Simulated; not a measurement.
BaBrF (started from an entry of an open crystallographic database), relaxed with r2SCAN. The symmetry is P4/nmm (No. 129, tetragonal); conventional cell a = 4.523 Å, c = 7.478 Å, 25.50 Å³ an atom. Around Ba lie 4 F at 2.67 Å and 5 Br at 3.41–3.44 Å; around Br lie 5 Ba at 3.41–3.44 Å and 4 F at 3.45 Å; around F lie 4 Ba at 2.67 Å and 4 Br at 3.45 Å.

The axes x, y and z are those of this cell:
```yaml
crystal:
  lattice:
    - [4.52324, 0.00000, 0.00000]
    - [0.00000, 4.52324, 0.00000]
    - [0.00000, 0.00000, 7.47822]
  atoms:
    - { symbol: Ba, position: [0.50000, 0.00000, 0.19027] }
    - { symbol: Ba, position: [0.00000, 0.50000, 0.80973] }
    - { symbol: Br, position: [0.50000, 0.00000, 0.65074] }
    - { symbol: Br, position: [0.00000, 0.50000, 0.34926] }
    - { symbol: F, position: [0.00000, 0.00000, 0.00000] }
    - { symbol: F, position: [0.50000, 0.50000, 0.00000] }
```

Unstrained: PBE gives a direct gap of 4.887 eV at Γ. The r2SCAN gap is direct at Γ: 5.401 eV. HSE06 gives a direct gap of 6.087 eV at Γ. Meshes: PBE 6×6×4, r2SCAN 6×6×4, HSE06 4×4×2. Strains are changes of length per length. After each strain the atoms were relaxed again with r2SCAN in this cell and within any symmetry left, so distortions that break it or need a larger cell weren't tested; points keep the names that they have in the unstrained zone. The values are computed, spin-unpolarised, and not measurements.

Question: Apply biaxial -4.95 % in x and y, z held. How far does the gap move, against the unstrained cell?

Answer: PBE: the gap goes from 4.887 to 4.571 eV (-0.316 eV); with r2SCAN the top three valence levels at Γ, grouped 2+1 from the top over 33 meV, become 2+1 over 92 meV. r2SCAN: the gap goes from 5.401 to 5.087 eV (-0.314 eV). HSE06: the gap goes from 6.087 to 5.757 eV (-0.330 eV). The r2SCAN energy rises by 43.5 meV an atom.

Question: Apply uniaxial -5.91 % along x, other directions held. How far does the gap move, against the unstrained cell?

Answer: PBE: the gap goes from 4.887 to 4.608 eV (-0.279 eV); with r2SCAN the top three valence levels at Γ, grouped 2+1 from the top over 33 meV, become 1+1+1 over 174 meV. r2SCAN: the gap goes from 5.401 to 5.121 eV (-0.280 eV). HSE06: the gap goes from 6.087 to 5.798 eV (-0.289 eV). The r2SCAN energy rises by 21.8 meV an atom.

Question: Estimate what uniaxial -5.21 % along z, other directions held does to the gap.

Answer: PBE: the gap goes from 4.887 to 4.908 eV (+0.021 eV); with r2SCAN the top three valence levels at Γ, grouped 2+1 from the top over 33 meV, become 1+2 over 13 meV. r2SCAN: the gap goes from 5.401 to 5.415 eV (+0.014 eV). HSE06: the gap goes from 6.087 to 6.117 eV (+0.030 eV). The r2SCAN energy rises by 12.9 meV an atom.

The runs are scalar-relativistic, without spin-orbit coupling.

The meshes of the hybrids are coarse, so their gaps aren't converged to the digits shown.

The splittings at Γ are without spin-orbit coupling, which is tenths of an eV in such compounds, regroups them and changes the shifts of the gap.

Wall-clock times with 6 atoms in the input: PBE single point (4 runs), 2.7 to 4.1 s each; r2SCAN single point (4 runs), 6.1 to 8.7 s each; HSE06 single point (4 runs), 47 to 57 s each. They ran on 4 threads of Arm Neoverse V1. Launch command: `dft run input.yaml --threads 4 --pin off --max-ram 4608MiB --backend cpu --events-out ev --progress --plain --runs-dir out`. This isn't a like-for-like benchmark. The hosts were shared, and the program was a development build.
